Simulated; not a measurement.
Crystal: TlBr.

```
Tl Br
1.0
     3.98000    0.00000    0.00000
     0.00000    3.98000    0.00000
     0.00000    0.00000    3.98000
Tl Br
1 1
Direct
  0.00000 0.00000 0.00000
  0.50000 0.50000 0.50000
```

Base run:

| Quantity | Value |
| --- | --- |
| Program | unnamed code |
| Functional | RPBE |
| Potentials or basis | all-electron LAPW, scalar-relativistic |
| Cutoff | 136 eV (chosen from the basis error) |
| Basis error allowed | 0.001 eV/atom |
| k mesh | 7 × 7 × 7 |
| Occupations | fermi-dirac, width 0.05 eV |
| Spin | no spin polarisation |

Its results: pressure 3.2 GPa.

Q: The run is repeated on the same cell with these changes: functional from RPBE to PBEsol. What comes out?

A: Pressure -1.2 GPa.

PBEsol binds more tightly than RPBE, so the same cell stands under less pressure.

Wall times with 2 atoms in the input: RPBE band structure, 9.8 s; PBEsol band structure, 11 s. They ran on one thread of Arm Neoverse V1. This isn't a like-for-like benchmark. The hosts were shared, so the times are rough. The program was a development build.
